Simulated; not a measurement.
A sound run on LaNi (Cmcm), volume scaled by 0.94, no spin polarisation (DFT, PBE, PAW with the program's default frozen-core files, scalar-relativistic):

```yaml
crystal:
  lattice:
    - [1.866093356, -5.3408364435, 0.0]
    - [1.866093356, 5.3408364435, 0.0]
    - [0.0, 0.0, 4.2743873195]
  atoms:
    - { symbol: La, position: [0.86654421, 0.13345579, 0.75] }
    - { symbol: La, position: [0.13345579, 0.86654421, 0.25] }
    - { symbol: Ni, position: [0.57280417, 0.42719583, 0.75] }
    - { symbol: Ni, position: [0.42719583, 0.57280417, 0.25] }
kpoints:
  mp_grid: { grid: [7, 7, 6] }
scf:
  occupations: { method: fermi_dirac, width: 0.08 }
hamiltonian:
  xc: pbe
  pseudopotentials: { kind: paw }
output:
  forces: true
  stress: true
  eigenvalues: true
```

It converged in 7 iterations. The run has no spin polarisation. Pressure 5.95 GPa.

The input is then changed, output keys apart:

```diff
-  mp_grid: { grid: [7, 7, 6] }
+  mp_grid: { grid: [2, 2, 2] }
-  xc: pbe
+  xc: revpbe
```

What does the program do with it?

The calculation finished and met its thresholds. Free energy -24202.1259 eV against -24180.8356 eV (not comparable, since the functional, the files or the filling changed), cell moment 0.00 μB, pressure 4.63 GPa. These settings were drawn wide on purpose, so the numbers show their effect and aren't offered as converged values.
```
Engine: dft
Pseudopotentials: kind: paw
Pseudopotential: La, paw, valence charge 11, recommended cutoff 420 eV (normal), La.paw
Pseudopotential: Ni, paw, valence charge 18, recommended cutoff 420 eV (normal), Ni.paw
Functional definition: revPBE
  parameter kappa = 1.245
  parameter beta = 0.06672455060314922
  exchange = pbe_x(kappa = kappa, mu = beta*pi^2/3)
  correlation = pbe_c(beta = beta)
Crystal: 4 atoms, lattice volume = 85.201 Å³
Basis set: ecut = 420 eV, 1661 PW (Γ), exchange–correlation on 80×80×60 points (8 copies of the dense FFT grid, shifted against one another)
Bands: 35, of which v1, the nominal top of the filled ones, is band 29 counted from 1 (28 counted from 0)
Symmetry: 8 space group operations
Space group: Cmcm (ITA 63), of the structure as read, at distance tolerance 4.4e-5 Å
k-points: 6 of 8
Non-local potential: La, projectors of the file, l = 0: 3, l = 1: 2, l = 2: 2, l = 3: 3
Non-local potential: Ni, projectors of the file, l = 0: 3, l = 1: 2, l = 2: 3, l = 3: 1
[...]
--- Forces (eV/Å), atoms counted from 1 ---
  atom   1  La     0.00000000     0.18874717     0.00000000
  atom   2  La     0.00000000    -0.18874717     0.00000000
  atom   3  Ni     0.00000000     0.07147221     0.00000000
  atom   4  Ni     0.00000000    -0.07147221     0.00000000
  max |Σ_I F_I| component: 0.00e0 eV/Å
--- Stress (GPa, compression-positive) ---
        2.967443       0.000000       0.000000
        0.000000       5.579927       0.000000
        0.000000       0.000000       5.351124
  P = ⅓ Tr σ = 4.6328 GPa (46.328 kbar)
--- Band table (eV; the first three rows and the last of 6) ---
  k-point 0: bands = ["-88.6353", "-88.6304", "-49.0240", "-49.0031", "-48.9867", "-48.9859", "-48.9702", "-48.9646", "-17.8357", "-17.5817", "-2.2940", "-1.7928", "-1.2333", "-1.1255", "-1.0964", "-1.0275", "9.3548", "10.8274", "11.5918", "11.6945", "11.7377", "11.9813", "12.4372", "12.8347", "12.9774", "13.0663", "13.1137", "13.1673", "15.0980", "15.4416", "15.8763", "16.2895", "16.4234", "16.4574", "16.6077"]
  k-point 1: bands = ["-88.6329", "-88.6329", "-49.0165", "-49.0165", "-48.9834", "-48.9834", "-48.9674", "-48.9674", "-17.6925", "-17.6925", "-1.8017", "-1.8017", "-1.6627", "-1.6627", "-1.1733", "-1.1733", "11.5941", "11.5941", "11.8627", "11.8627", "12.3315", "12.3315", "12.5235", "12.5235", "12.9551", "12.9551", "13.3116", "13.3116", "14.7473", "14.7473", "15.6251", "15.6251", "15.7839", "15.7839", "16.7363"]
  k-point 2: bands = ["-88.6353", "-88.6304", "-49.0240", "-49.0031", "-48.9867", "-48.9858", "-48.9709", "-48.9653", "-17.6911", "-17.5731", "-2.2623", "-2.1933", "-1.6838", "-1.5473", "-1.2014", "-1.1475", "11.1596", "11.7892", "12.1541", "12.2274", "12.2980", "12.4292", "12.6686", "12.9137", "13.0991", "13.1391", "13.1954", "13.2855", "13.8284", "13.8469", "14.9943", "15.0493", "15.9375", "16.5799", "16.6347"]
  k-point 5: bands = ["-88.6329", "-88.6329", "-49.0165", "-49.0165", "-48.9834", "-48.9834", "-48.9674", "-48.9674", "-17.6905", "-17.6905", "-2.3691", "-2.3691", "-1.1724", "-1.1724", "-1.0369", "-1.0369", "11.7636", "11.7636", "12.0959", "12.0959", "12.2486", "12.2486", "12.3439", "12.3439", "12.9583", "12.9583", "12.9879", "12.9879", "14.4546", "14.4546", "16.1808", "16.1808", "16.1822", "16.1822", "16.6056"]
```

Run times: of two timed runs behind this (inputs of 4 atoms), the shorter needed 0.95 s of wall time and the longer 5.9 s, on 2 threads of AMD EPYC 7R43 (Zen 3). Launch command: `dft run input.yaml --threads 2 --pin off --max-ram 6144MiB --backend cpu --events-out ev --progress --plain --runs-dir out`. The hosts were shared, and the program was a development build.
